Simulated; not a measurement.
From the elastic tensor of MnPt to moduli and sound speeds

All numbers below come from DFT PBE, scalar-relativistic, plane waves, PAW. Plane waves to 420 eV; Γ-centred k mesh 14×14×12; Gaussian smearing of 0.20 eV. Collinear spin, site moments 3.9, 0.4 μB.

The structure is tetragonal, space group P4/mmm (No. 123). The conventional cell has a = 2.933 Å, b = 2.933 Å, c = 3.513 Å, α = 90.00°, β = 90.00°, γ = 90.00°. Mn (site symmetry 4/mmm) has 8 Pt at 2.72 Å and 4 Mn at 2.93 Å as nearest neighbours. Around Pt (site symmetry 4/mmm) lie 8 Mn at 2.72 Å and 4 Pt at 2.93 Å.

In a metal, frequencies and elastic constants depend on the k mesh and the smearing, soft modes and shear constants most. Spin–orbit coupling is left out, which matters for heavy elements.

Relaxed-ion constants (GPa, on the Cartesian axes of the calculation):
```
257.7  85.3 146.6   0.0   0.0   0.0
 85.3 257.7 146.6   0.0   0.0   0.0
146.6 146.6 229.0   0.0   0.0   0.0
  0.0   0.0   0.0 100.0   0.0   0.0
  0.0   0.0   0.0   0.0 100.0   0.0
  0.0   0.0   0.0   0.0   0.0  70.3
```

Density 13.737 g/cm³; 2 atoms in 30.22 Å³.

The values that follow are for a polycrystal of randomly turned grains, by Hill's mean where one number stands.

With S = C⁻¹: B_V = (C11+C22+C33+2(C12+C13+C23))/9, G_V = (C11+C22+C33−C12−C13−C23+3(C44+C55+C66))/15, 1/B_R = S11+S22+S33+2(S12+S13+S23), 15/G_R = 4(S11+S22+S33−S12−S13−S23)+3(S44+S55+S66); Hill is their mean. Then v_l = √((B+4G/3)/ρ), v_t = √(G/ρ), v_m = [(2/v_t³+1/v_l³)/3]^(−1/3) and Θ = (ħ/k_B)·v_m·(6π²n/V)^(1/3) for n atoms in the volume V; E = 9BG/(3B+G), ν = (3B−2G)/(2(3B+G)) and A^U = 5G_V/G_R + B_V/B_R − 6.

```
Bulk modulus, Voigt / Reuss / Hill          : 166.8 / 165.7 / 166.3 GPa
Shear modulus, Voigt / Reuss / Hill         : 78.5 / 67.6 / 73.0 GPa
Young's modulus                             : 191 GPa
Poisson ratio                               : 0.308
Pugh ratio B/G                              : 2.28 (over 1.75, the rule of thumb for ductile)
Universal anisotropy index                  : 0.81
Longitudinal and transverse sound speeds    : 4381 and 2306 m/s
Debye temperature from the mean sound speed : 310 K
```

Cost: 1 run of about 5.4 core-minutes, on Intel Xeon Platinum 8488C (Sapphire Rapids) (shared hosts).

The elastic anisotropy is mainly one of shear: the Voigt and Reuss bounds nearly coincide for the bulk modulus but separate clearly for the shear modulus. The softest shear is a volume-conserving change of c/a, since the large C13 (146.6 GPa) offsets much of the axial stiffness. Such a strain follows the Bain path between CsCl-like and fcc-like packing. Bond geometry probably explains the rest: the Mn–Pt contacts lean towards c, which favours C13 over C12 and C44 over C66, while the Mn–Mn and Pt–Pt contacts along a help to keep C11 above C33.

With one Mn per cell, all Mn moments are forced parallel, whereas ordered MnPt is a well-known antiferromagnet with antiparallel Mn neighbours in the plane. The constants therefore describe a ferromagnetic state, and the imposed order probably also contributes to a c/a below that of the real alloy. Because exchange in such alloys couples strongly to tetragonal strain, the soft shear and the Debye temperature need not carry over to the antiferromagnet.
